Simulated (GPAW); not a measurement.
The system is LaTe.

```xyz
2
Lattice="0.0000 3.2180 3.2180 3.2180 0.0000 3.2180 3.2180 3.2180 0.0000" Properties=species:S:1:pos:R:3 pbc="T T T"
La    0.0000    0.0000    0.0000
Te    3.2180    3.2180    3.2180
```

Program: GPAW 26.7.0. Alike in all runs: cell as given; cutoff (eV) 800. Hardware: 1 thread of Arm Neoverse V1, on a shared host.

Question: Order these runs on this cell by their wall time, lowest first.
A. task band structure; level LDA; potentials or basis the program's PAW data sets (release 1.2.1) made for this functional, pw; spin off; k mesh 7 × 7 × 7; smearing fermi-dirac 0.05 eV; band path GXWKGLUWLK,UX; band points 80
B. task single point; level PBE; potentials or basis GPAW PAW data sets (gpaw-data 1.2.1), pw; spin off; k mesh 7 × 7 × 7; smearing gaussian 0.022 eV
C. task band structure; level r2SCAN; potentials or basis GPAW PAW data sets (gpaw-data 1.2.1), pw; spin SOC, no magnetisation; k mesh 5 × 5 × 5; smearing fermi-dirac 0.05 eV; band path GXWKGLUWLK,UX; band points 60; spin axis theta (degrees) 0; spin axis phi (degrees) 0

Answer: B (31 s), A (130 s), C (320 s).

Caveats: one-centre terms of the f shell are cut off; spin-orbit coupling was added after a scalar SCF, so levels and gaps hold it while energy, forces, pressure and moments don't (some runs).
